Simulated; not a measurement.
An 8-atom cell of ZnSiAs2 (I-42d) from a materials database was relaxed with 4 functionals in a plane-wave code, cell and atoms free, the symmetry of the start kept (meshes: PBE 6×6×6, r2SCAN 6×6×6, PBEsol 6×6×6, LDA 6×6×6). Calculated for a static, non-magnetic cell.

The LDA result:
```yaml
crystal:
  lattice:
    - [-2.76556, 2.76556, 5.41599]
    - [2.76556, -2.76556, 5.41599]
    - [2.76556, 2.76556, -5.41599]
  atoms:
    - { symbol: Zn, position: [0.00000, 0.00000, 0.00000] }
    - { symbol: Zn, position: [0.75000, 0.25000, 0.50000] }
    - { symbol: Si, position: [0.50000, 0.50000, 0.00000] }
    - { symbol: Si, position: [0.25000, 0.75000, 0.50000] }
    - { symbol: As, position: [0.87500, 0.86594, 0.49094] }
    - { symbol: As, position: [0.13406, 0.62500, 0.00906] }
    - { symbol: As, position: [0.61594, 0.12500, 0.99094] }
    - { symbol: As, position: [0.37500, 0.38406, 0.50906] }
```

Space group I-42d (No. 122), tetragonal; conventional cell a = 5.531 Å, c = 10.832 Å, 20.71 Å³ an atom. Zn has 4 As at 2.41 Å; Si has 4 As at 2.35 Å; As has 2 Si at 2.35 Å and 2 Zn at 2.41 Å.

Problem. Order the functionals by the relaxed volume, smallest first.
A. LDA
B. PBE
C. r2SCAN
D. PBEsol

Solution. A (20.71 Å³/atom), D (21.29 Å³/atom), C (21.46 Å³/atom), B (22.18 Å³/atom).

Problem. How does the cell change with PBE?

Solution. a = 5.668 Å, c = 11.045 Å; the volume differs by +7.1 % from LDA's. Around Zn lie 4 As at 2.48 Å; around Si lie 4 As at 2.39 Å; around As lie 2 Si at 2.39 Å and 2 Zn at 2.48 Å.

Problem. How does the cell change with r2SCAN?

Solution. a = 5.604 Å, c = 10.930 Å; the volume differs by +3.6 % from LDA's. Around Zn lie 4 As at 2.45 Å; around Si lie 4 As at 2.37 Å; around As lie 2 Si at 2.37 Å and 2 Zn at 2.45 Å.

Problem. Held at the r2SCAN cell, what mean stress do LDA and PBE find, and does its sign point to their own minimum?

Solution. Yes. LDA -2.54 GPa, and its relaxed volume is -3.5 % from r2SCAN's; PBE +2.45 GPa, and its relaxed volume is +3.4 % from r2SCAN's. Compression counts positive, so a positive stress asks for a larger cell.

Wall time of the runs with 8 atoms in the input: LDA single point, 12 s; PBE band structure, 24 s; PBEsol relaxation, 37 s; PBE relaxation, 40 s; LDA relaxation, 50 s; r2SCAN relaxation, 64 s. They ran on 2 threads of AMD EPYC 7R13 (Zen 3). Launch command: `dft run input.yaml --threads 2 --pin off --max-ram 20275MiB --backend cpu --events-out ev --progress --plain --runs-dir out`. This isn't a like-for-like benchmark. The hosts were shared, so the times are rough. The program was a development build.
